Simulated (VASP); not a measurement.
# Al2O3 (R-3) in VASP: notebook

One crystal, Al2O3, is run at these levels: PBE; tasks: density of states, electric field gradients, core levels.

Everything below comes from runs of VASP 6.6.1. Logs are shortened: lines on timing, memory, paths and dates and some standing lists are left out, and cuts for length are marked.

## Step 1: The structure

Symmetry: R-3, No. 148, trigonal system. Conventional cell: a = 4.798 Å, b = 4.798 Å, c = 13.388 Å, α = 90.00°, β = 90.00°, γ = 120.00°. Al (site symmetry 3) has 6 O at 1.83 to 2.00 Å as nearest neighbours. Around Al (site symmetry -3) lie 6 O at 1.92 Å. Al (site symmetry -3) is surrounded by 6 O at 1.91 Å. O (site symmetry 1) is surrounded by 4 Al at 1.83 to 2.00 Å.

Measurements of this composition are mostly on another form, of space group No. 167.

## Step 2: Density of states, PBE

POSCAR reads:

```
Al2O3
1.0
    2.3988000139      1.3849478338      4.4627087000
   -2.3988000139      1.3849478338      4.4627087000
    0.0000000000     -2.7698956675      4.4627087000
Al O
4 6
Direct
    0.6931981500      0.6931981500      0.6931981500
    0.3068018500      0.3068018500      0.3068018500
    0.5000000000      0.5000000000      0.5000000000
    0.0000000000      0.0000000000      0.0000000000
    0.1079725200      0.3960377100      0.7203614700
    0.2796385300      0.8920274800      0.6039622900
    0.6039622900      0.2796385300      0.8920274800
    0.3960377100      0.7203614700      0.1079725200
    0.7203614700      0.1079725200      0.3960377100
    0.8920274800      0.6039622900      0.2796385300
```

INCAR.step1 reads:

```
SYSTEM = Al2O3
  PREC = Accurate
  ENCUT = 520
  EDIFF = 1E-7
  ISMEAR = 0
  SIGMA = 0.02
  LREAL = .FALSE.
  LASPH = .TRUE.
  NELM = 60
  ALGO = Fast
  ISIF = 2
  LWAVE = .FALSE.
  LCHARG = .TRUE.
  GGA = PE
  NBANDS = 35
```

KPOINTS.step1 reads:

```
regular mesh
0
G
  5 5 5
  0 0 0
```

INCAR.step2 reads:

```
SYSTEM = Al2O3
  PREC = Accurate
  ENCUT = 520
  EDIFF = 1E-7
  ISMEAR = -5
  SIGMA = 0.02
  LREAL = .FALSE.
  LASPH = .TRUE.
  NELM = 60
  ALGO = Fast
  ISIF = 2
  LWAVE = .FALSE.
  LCHARG = .FALSE.
  GGA = PE
  LORBIT = 10
  NBANDS = 35
  NEDOS = 2001
  ICHARG = 11
```

KPOINTS.step2 reads:

```
regular mesh
0
G
  8 8 8
  0 0 0
```

Potentials or basis: VASP PAW PBE potentials, release 64 (Al, O).

On the command line:

```
$ cat potpaw_PBE.64/Al/POTCAR potpaw_PBE.64/O/POTCAR > POTCAR
$ cp INCAR.step1 INCAR
$ cp KPOINTS.step1 KPOINTS
$ mpirun -np 1 vasp_std > vasp.out
$ cp INCAR.step2 INCAR
$ cp KPOINTS.step2 KPOINTS
$ mpirun -np 1 vasp_std > vasp.out
```

OUTCAR:

```text
SYSTEM = Al2O3
   PREC = Accurate
   ENCUT = 520
   EDIFF = 1E-7
   ISMEAR = -5
   LREAL = .FALSE.
   LASPH = .TRUE.
   NELM = 60
   ISIF = 2
   GGA = PE
   LORBIT = 10
   ICHARG = 11

 ion  position               nearest neighbor table
   1  0.693  0.693  0.693-   5 1.83   8 1.83   9 1.83  10 2.00   6 2.00   7 2.00   3 2.59   4 2.79
                             4 2.79   4 2.79   2 2.86   2 2.86   2 2.86   3 3.35   3 3.35   3 3.35
   2  0.307  0.307  0.307-  10 1.83   7 1.83   6 1.83   5 2.00   9 2.00   8 2.00   3 2.59   4 2.79
                             4 2.79   4 2.79   1 2.86   1 2.86   1 2.86   3 3.35   3 3.35   3 3.35
   3  0.500  0.500  0.500-   7 1.92   8 1.92   6 1.92   9 1.92   5 1.92  10 1.92   1 2.59   2 2.59
                             2 3.35   1 3.35   2 3.35   2 3.35   1 3.35   1 3.35
   4  0.000  0.000  0.000-   7 1.91   8 1.91   6 1.91   9 1.91   5 1.91  10 1.91   1 2.79   1 2.79
                             2 2.79   2 2.79   1 2.79   2 2.79
   5  0.108  0.396  0.720-   1 1.83   4 1.91   3 1.92   2 2.00
   6  0.280  0.892  0.604-   2 1.83   4 1.91   3 1.92   1 2.00
   7  0.604  0.280  0.892-   2 1.83   4 1.91   3 1.92   1 2.00
   8  0.396  0.720  0.108-   1 1.83   4 1.91   3 1.92   2 2.00
   9  0.720  0.108  0.396-   1 1.83   4 1.91   3 1.92   2 2.00
  10  0.892  0.604  0.280-   2 1.83   4 1.91   3 1.92   1 2.00

  LATTYP: Found a trigonal (rhomboedric) cell.
 ALAT       =     5.2524366679
 COS(alpha) =     0.5828459811

  Lattice vectors:

 A1 = (   2.3988000139,   1.3849478338,   4.4627087000)
 A2 = (  -2.3988000139,   1.3849478338,   4.4627087000)
 A3 = (   0.0000000000,  -2.7698956675,   4.4627087000)

Analysis of symmetry for initial positions (statically):
=====================================================================
 Subroutine PRICEL returns:
 Original cell was already a primitive cell.

 Routine SETGRP: Setting up the symmetry group for a
 trigonal (rhombohedral) supercell.

 Subroutine GETGRP returns: Found  6 space group operations
 (whereof  6 operations were pure point group operations)
 out of a pool of 12 trial point group operations.

The static configuration has the point symmetry S_6 .

Analysis of symmetry for dynamics (positions and initial velocities):
=====================================================================
 Subroutine PRICEL returns:
 Original cell was already a primitive cell.

 Routine SETGRP: Setting up the symmetry group for a
 trigonal (rhombohedral) supercell.

 Subroutine GETGRP returns: Found  6 space group operations
 (whereof  6 operations were pure point group operations)
 out of a pool of 12 trial point group operations.

The dynamic configuration has the point symmetry S_6 .

 Subroutine INISYM returns: Found  6 space group operations
 (whereof  6 operations are pure point group operations),
 and found     1 'primitive' translations

----------------------------------------------------------------------------------------

                                     Primitive cell

  volume of cell :      88.9564

  direct lattice vectors                    reciprocal lattice vectors
     2.398800014  1.384947834  4.462708700     0.208437551  0.120341476  0.074693052
    -2.398800014  1.384947834  4.462708700    -0.208437551  0.120341476  0.074693052
     0.000000000 -2.769895668  4.462708700     0.000000000 -0.240682952  0.074693052

  length of vectors
     5.252436668  5.252436668  5.252436668     0.252006618  0.252006618  0.252006618

  position of ions in fractional coordinates (direct lattice)
     0.693198150  0.693198150  0.693198150
     0.306801850  0.306801850  0.306801850
     0.500000000  0.500000000  0.500000000
     0.000000000  0.000000000  0.000000000
     0.107972520  0.396037710  0.720361470
     0.279638530  0.892027480  0.603962290
     0.603962290  0.279638530  0.892027480
     0.396037710  0.720361470  0.107972520
     0.720361470  0.107972520  0.396037710
     0.892027480  0.603962290  0.279638530

  ion indices of the primitive-cell ions
   primitive index   ion index
                 1           1
                 2           2
                 3           3
                 4           4
[... 28 lines left out ...]
 TETIRR: Found    494 inequivalent tetrahedra from     3072

 Subroutine IBZKPT returns following result:
 ===========================================

 Found     90 irreducible k-points:

 Following reciprocal coordinates:
            Coordinates               Weight
  0.000000  0.000000  0.000000      1.000000
  0.125000  0.000000  0.000000      6.000000
  0.250000  0.000000  0.000000      6.000000
  0.375000  0.000000  0.000000      6.000000
  0.500000  0.000000  0.000000      3.000000
  0.125000  0.125000  0.000000      6.000000
[... 16 lines left out ...]
 -0.375000  0.250000  0.000000      6.000000
  0.375000  0.000000 -0.250000      6.000000
 [... further k-points ...]
   k-points           NKPTS =     90   k-points in BZ     NKDIM =     90   number of bands    NBANDS=     35
   number of dos      NEDOS =   2001   number of ions     NIONS =     10
   total plane-waves  NPLWV =  64000
   dimension x,y,z NGX =    40 NGY =   40 NGZ =   40
   dimension x,y,z NGXF=    80 NGYF=   80 NGZF=   80
   ions per type =               4   6
   NGX,Y,Z   is equivalent  to a cutoff of  12.66, 12.66, 12.66 a.u.
   NGXF,Y,Z  is equivalent  to a cutoff of  25.32, 25.32, 25.32 a.u.
 SYSTEM =  Al2O3
   PREC   = accura    normal or accurate (medium, high low for compatibility)
   ISTART =      0    job   : 0-new  1-cont  2-samecut
   ICHARG =     11    charge: 1-file 2-atom 10-const
   ISPIN  =      1    spin polarized calculation?
   LNONCOLLINEAR =      F non collinear calculations
   LSORBIT =      F    spin-orbit coupling
   LASPH  =      T    aspherical Exc in radial PAW
   ENCUT  =  520.0 eV  38.22 Ry    6.18 a.u.   9.77  9.77  9.77*2*pi/ulx,y,z
   NELM   =     60;   NELMIN=  2; NELMDL=  0     # of ELM steps
   EDIFF  = 0.1E-06   stopping-criterion for ELM
   LREAL  =      F    real-space projection
   EDIFFG = 0.1E-05   stopping-criterion for IOM
   NSW    =      0    number of steps for IOM
   IBRION =     -1    ionic relax: 0-MD 1-quasi-New 2-CG
   NFREE  =      0    steps in history (QN), initial steepest desc. (CG)
   ISIF   =      2    stress and relaxation
   ISYM   =      2    0-nonsym 1-usesym 2-fastsym
   POTIM  = 0.5000    time-step for ionic-motion
   TEBEG  =    0.0;   TEEND  =   0.0 temperature during run
   PSTRESS=    0.0 pullay stress
   NELECT =      48.0000    total number of electrons
   NUPDOWN=      -1.0000    fix difference up-down
   EMIN   =  10.00;   EMAX   =-10.00  energy-range for DOS
   EFERMI =   0.00;   METHOD = LEGACY
   ISMEAR =    -5;   SIGMA  =   0.02  broadening in eV -4-tet -1-fermi 0-gaus
   EFERMI_NEDOS =   21; number of points for ismear=-14 and -15
   IALGO  =     68    algorithm
   IMIX   =      4    mixing-type and parameters
     AMIX     =   0.40;   BMIX     =  1.00
     AMIX_MAG =   1.60;   BMIX_MAG =  1.00
  volume/ion in A,a.u.               =       8.90        60.03
  Fermi-wavevector in a.u.,A,eV,Ry     =   1.332793  2.518614 24.168548  1.776338
  Thomas-Fermi vector in A             =   2.461701
   LORBIT       =     10    0 simple, 1 ext, 2 COOP (PROOUT), +10 PAW based schemes
   GGA     = PE    functional components
   LHFCALC =     F    Hartree Fock is set to
   AEXX    =    0.0000 exact exchange contribution
   IVDW    =     0    specifies the selected vdW correction
   LEPSILON=     F    determine dielectric tensor
   LRPA    =     F    only Hartree local field effects (RPA)
 non-spin polarized calculation
 RMM-DIIS sequential band-by-band and
 Fermi weights with tetrahedron method with Bloechl corrections
  energy-cutoff  :      520.00
  volume of cell :       88.96
 maximum number of plane-waves:      2422

 number of electron      47.9999997 magnetization

 Free energy of the ion-electron system (eV)
  ---------------------------------------------------
  ext. energy  EPLUGINS =         0.00000000
  ---------------------------------------------------
  free energy    TOTEN  =       -74.07690122 eV

  energy without entropy =      -74.07690122  energy(sigma->0) =      -74.07690122

 E-fermi :   5.4565     XC(G=0): -11.3388

 val. band max:        5.4460472460   @ k =  -0.1250   0.1250   0.0000
 cond. band min:      11.5119954891   @ k =   0.0000   0.0000   0.0000
 fundamental gap:      6.0659482430
 Fermi energy:         5.4565064829

 k-point     1 :       0.0000    0.0000    0.0000
  band No.  band energies     occupation
      1     -13.7856      2.00000
      2     -11.3922      2.00000
      3     -11.0502      2.00000
      4     -11.0502      2.00000
      5     -11.0365      2.00000
      6     -11.0365      2.00000
[... 901 lines left out ...]
     34      19.0602      0.00000
     35      19.2967      0.00000

 [... further k-points ...]

------------------------ aborting loop because EDIFF is reached ----------------------------------------

  FORCE on cell =-STRESS in cart. coord.  units (eV):
  Direction    XX          YY          ZZ          XY          YZ          ZX
  --------------------------------------------------------------------------------------
  -------------------------------------------------------------------------------------
  Total        4.4918351      4.4918351      4.2943467     -0.0000000      0.0000000      0.0000000
  in kB       80.9016057     80.9016057     77.3446787     -0.0000003      0.0000000      0.0000000
  external PRESSURE =      79.7159634 kB  Pullay stress =       0.0000000 kB

 VOLUME and BASIS-vectors are now :
 -----------------------------------------------------------------------------
  energy-cutoff  :      520.00
  volume of cell :       88.96
      direct lattice vectors                 reciprocal lattice vectors
     2.398800014  1.384947834  4.462708700     0.208437551  0.120341476  0.074693052
    -2.398800014  1.384947834  4.462708700    -0.208437551  0.120341476  0.074693052
     0.000000000 -2.769895668  4.462708700     0.000000000 -0.240682952  0.074693052

 POSITION                                       TOTAL-FORCE (eV/Angst)
 -----------------------------------------------------------------------------------
      0.00000      0.00000      9.28062         0.000000      0.000000      0.066630
      0.00000      0.00000      4.10750         0.000000     -0.000000     -0.066630
      0.00000      0.00000      6.69406         0.000000     -0.000000      0.000000
      0.00000      0.00000      0.00000         0.000000     -0.000000      0.000000
     -0.69101     -1.29730      5.46401         0.026131     -0.086123      0.229056
     -1.46900     -0.05022      7.92411        -0.061519     -0.065691     -0.229056
      0.77799     -1.24708      7.92411         0.087650     -0.020432     -0.229056
     -0.77799      1.24708      5.46401        -0.087650      0.020432      0.229056
      1.46900      0.05022      5.46401         0.061519      0.065691      0.229056
      0.69101      1.29730      7.92411        -0.026131      0.086123     -0.229056
 -----------------------------------------------------------------------------------
    total drift:                               -0.000000     -0.000000      0.000000

  FREE ENERGIE OF THE ION-ELECTRON SYSTEM (eV)
  ---------------------------------------------------
  free  energy   TOTEN  =       -74.0769012151 eV

  energy  without entropy=      -74.0769012151  energy(sigma->0) =      -74.07690122

 total charge

# of ion       s       p       d       tot
------------------------------------------
    1        0.326   0.422   0.000   0.748
    2        0.326   0.422   0.000   0.748
    3        0.298   0.382   0.000   0.680
    4        0.308   0.401   0.000   0.709
    5        1.550   3.638   0.000   5.188
    6        1.550   3.638   0.000   5.188
    7        1.550   3.638   0.000   5.188
    8        1.550   3.638   0.000   5.188
    9        1.550   3.638   0.000   5.188
   10        1.550   3.638   0.000   5.188
--------------------------------------------------
tot         10.556  23.456   0.000  34.012
```

Wall time 6.6 min (1 thread of Intel Xeon Platinum 8259CL at 2.50GHz (Skylake/Cascade Lake), shared host); peak memory 0.35 GiB.

Results:

```
Valence electrons inside the program's atomic spheres : Al 0.75, 0.68, 0.71; O 5.19
```

Levels at points of the mesh, in eV from the valence-band top:
```tsv
k point	band 22	band 23	band 24	band 25	band 26	band 27
(0.00, 0.00, 0.00)	-0.05	-0.02	-0.02	6.07	9.02	10.90
(0.50, 0.00, 0.00)	-0.88	-0.23	-0.22	9.16	9.29	9.49
(0.50, 0.50, 0.00)	-0.76	-0.44	-0.39	9.36	9.39	9.98
(0.50, 0.50, 0.50)	-0.81	-0.07	-0.07	8.28	8.39	10.56
```

States per cell in windows of 0.5 eV (zero at the valence-band top; states under -8 eV left out):
| from (eV) | total | O5_p | O6_p | O7_p | O8_p | O9_p | O10_p |
| --- | --- | --- | --- | --- | --- | --- | --- |
| -8.0 | 0.00 | 0.00 | 0.00 | 0.00 | 0.00 | 0.00 | 0.00 |
| -7.5 | 0.00 | 0.00 | 0.00 | 0.00 | 0.00 | 0.00 | 0.00 |
| -7.0 | 0.08 | 0.01 | 0.01 | 0.01 | 0.01 | 0.01 | 0.01 |
| -6.5 | 1.74 | 0.13 | 0.13 | 0.13 | 0.13 | 0.13 | 0.13 |
| -6.0 | 1.68 | 0.13 | 0.13 | 0.13 | 0.13 | 0.13 | 0.13 |
| -5.5 | 2.22 | 0.18 | 0.18 | 0.18 | 0.18 | 0.18 | 0.18 |
| -5.0 | 3.12 | 0.25 | 0.25 | 0.25 | 0.25 | 0.25 | 0.25 |
| -4.5 | 1.75 | 0.15 | 0.15 | 0.15 | 0.15 | 0.15 | 0.15 |
| -4.0 | 1.81 | 0.16 | 0.16 | 0.16 | 0.16 | 0.16 | 0.16 |
| -3.5 | 1.60 | 0.15 | 0.15 | 0.15 | 0.15 | 0.15 | 0.15 |
| -3.0 | 2.52 | 0.25 | 0.25 | 0.25 | 0.25 | 0.25 | 0.25 |
| -2.5 | 3.43 | 0.36 | 0.36 | 0.36 | 0.36 | 0.36 | 0.36 |
| -2.0 | 3.66 | 0.40 | 0.40 | 0.40 | 0.40 | 0.40 | 0.40 |
| -1.5 | 4.22 | 0.49 | 0.49 | 0.49 | 0.49 | 0.49 | 0.49 |
| -1.0 | 4.30 | 0.51 | 0.51 | 0.51 | 0.51 | 0.51 | 0.51 |
| -0.5 | 3.81 | 0.47 | 0.47 | 0.47 | 0.47 | 0.47 | 0.47 |
| 0.0 | 0.00 | 0.00 | 0.00 | 0.00 | 0.00 | 0.00 | 0.00 |
| 0.5 | 0.00 | 0.00 | 0.00 | 0.00 | 0.00 | 0.00 | 0.00 |
| 1.0 | 0.00 | 0.00 | 0.00 | 0.00 | 0.00 | 0.00 | 0.00 |
| 1.5 | 0.00 | 0.00 | 0.00 | 0.00 | 0.00 | 0.00 | 0.00 |
| 2.0 | 0.00 | 0.00 | 0.00 | 0.00 | 0.00 | 0.00 | 0.00 |
| 2.5 | 0.00 | 0.00 | 0.00 | 0.00 | 0.00 | 0.00 | 0.00 |
| 3.0 | 0.00 | 0.00 | 0.00 | 0.00 | 0.00 | 0.00 | 0.00 |
| 3.5 | 0.00 | 0.00 | 0.00 | 0.00 | 0.00 | 0.00 | 0.00 |
| 4.0 | 0.00 | 0.00 | 0.00 | 0.00 | 0.00 | 0.00 | 0.00 |
| 4.5 | 0.00 | 0.00 | 0.00 | 0.00 | 0.00 | 0.00 | 0.00 |
| 5.0 | 0.00 | 0.00 | 0.00 | 0.00 | 0.00 | 0.00 | 0.00 |
| 5.5 | 0.00 | 0.00 | 0.00 | 0.00 | 0.00 | 0.00 | 0.00 |
| 6.0 | 0.02 | 0.00 | 0.00 | 0.00 | 0.00 | 0.00 | 0.00 |
| 6.5 | 0.09 | 0.00 | 0.00 | 0.00 | 0.00 | 0.00 | 0.00 |
| 7.0 | 0.15 | 0.00 | 0.00 | 0.00 | 0.00 | 0.00 | 0.00 |
| 7.5 | 0.23 | 0.01 | 0.01 | 0.01 | 0.01 | 0.01 | 0.01 |

[end of part 1 of 2]
